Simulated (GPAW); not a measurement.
A run of GPAW 26.7.0 is set up as follows.

run.py

```python
from ase.dft.bandgap import bandgap
from ase.io import read, write
from ase.units import GPa
from gpaw import GPAW, PW

atoms = read('CaO2.xyz')

calc = GPAW(mode=PW(800),
            xc='PBE',
            kpts={'size': (11, 11, 11), 'gamma': True},
            occupations={'name': 'fermi-dirac', 'width': 0.05},
            nbands=21,
            convergence={'density': 1e-05, 'energy': 1e-05},
            maxiter=150,
            txt='gpaw.txt')
atoms.calc = calc
energy = atoms.get_potential_energy()
forces = atoms.get_forces()
stress = atoms.get_stress()
calc.write('gs.gpw')
write('result.traj', atoms)
print(f'Energy: {energy:.6f} eV')
print('Forces (eV/A):')
print(forces.round(4))
print('Stress (GPa):', (stress / GPa).round(3))
print('Fermi level:', round(calc.get_fermi_level(), 4), 'eV')
print(f'Gap: {bandgap(calc)[0]:.4f} eV, direct: {bandgap(calc, direct=True)[0]:.4f} eV')
```

Contents of CaO2.xyz:

```xyz
3
Lattice="-1.6401221511 1.6401221511 3.3575684600 1.6401221511 -1.6401221511 3.3575684600 1.6401221511 1.6401221511 -3.3575684600" Properties=species:S:1:pos:R:3 pbc="T T T"
Ca    -0.0225976030      0.0394711797      3.3702869293
O     -0.0159895509     -0.0019960287      0.7621311072
O      0.0065965713      0.0358333888      5.9371480170
```

Potentials or basis: GPAW PAW data sets (gpaw-data 1.2.1), pw.

Command:

```console
$ OMP_NUM_THREADS=1 python run.py
```

Q: What does it give for the pressure?

A: 1.6 GPa.

Q: What does it give for the largest force?

A: 0.853 eV/Å.

Q: What does it give for the band gap on the k mesh?

A: 2.64 eV, indirect (least direct gap 2.78 eV).

Forces in eV/Å, atoms in the order of the input:
```
Ca   0.066 -0.094 -0.030
O   -0.035  0.054 -0.822
O   -0.031  0.040  0.852
```

Caveat: an odd mesh through Γ misses points on the zone boundary, where band edges often lie.

Timing: the PBE single point behind this (3 atoms in its input) took 6.8 min of wall time on one thread of Intel Xeon Platinum 8559C (Emerald Rapids). The host was shared with other jobs, which can slow a run.
